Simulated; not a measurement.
Level of theory: DFT PBE, scalar-relativistic, plane waves, PAW. All cells share a 420 eV cutoff and Γ-centred k meshes spaced at most about 0.3 Å⁻¹ (about 0.25 or finer for metals, 2π included). No spin polarisation.

Temperature and zero-point effects are left out.

Task: Order these relaxed structures of PtS2 by energy, lowest first, with the energy over the lowest of them.
A.

```xyz
3
Lattice="0.0000 2.9862 2.9862 2.9862 0.0000 2.9862 2.9862 2.9862 0.0000" Properties=species:S:1:pos:R:3 pbc="T T T"
Pt    0.0000    0.0000    0.0000
S     1.4931    1.4931    1.4931
S     4.4794    4.4794    4.4794
```

B.

```xyz
3
Lattice="3.5765 0.0000 0.0000 -1.7883 3.0974 0.0000 0.0000 0.0000 6.4970" Properties=species:S:1:pos:R:3 pbc="T T T"
Pt    0.0000    0.0000    0.0000
S     0.0000    2.0649    1.2276
S     1.7883    1.0325    5.2694
```

C.

```xyz
6
Lattice="5.2053 0.0000 0.0000 0.0000 5.2053 0.0000 0.0000 0.0000 5.2053" Properties=species:S:1:pos:R:3 pbc="T T T"
Pt    0.0000    0.0000    0.0000
Pt    2.6027    2.6027    2.6027
S     3.9040    3.9040    3.9040
S     1.3013    1.3013    3.9040
S     3.9040    1.3013    1.3013
S     1.3013    3.9040    1.3013
```

Result: B (0 meV/atom), A (630 meV/atom), C (824 meV/atom). Forms: B cadmium iodide type, P-3m1; A fluorite type, Fm-3m; C anti-cuprite type, Pn-3m. Counting S atoms around Pt (those within 1.25 times the shortest such distance or 1.15 times the sum of covalent radii): B has Pt 6; A has Pt 8; C has Pt 4. Origin: A and C, invented; B, reached from a cell as deposited in COD, among other starts.

Weakly bound directions are ill-defined at this level, which has no dispersion term (P-3m1), and this can change margins and order among such cells. These runs have no spin–orbit coupling, which can matter for Pt. Cells relaxed within their symmetry can be saddle points. Some candidate types were left out of the draw beforehand, so a known form may be missing.
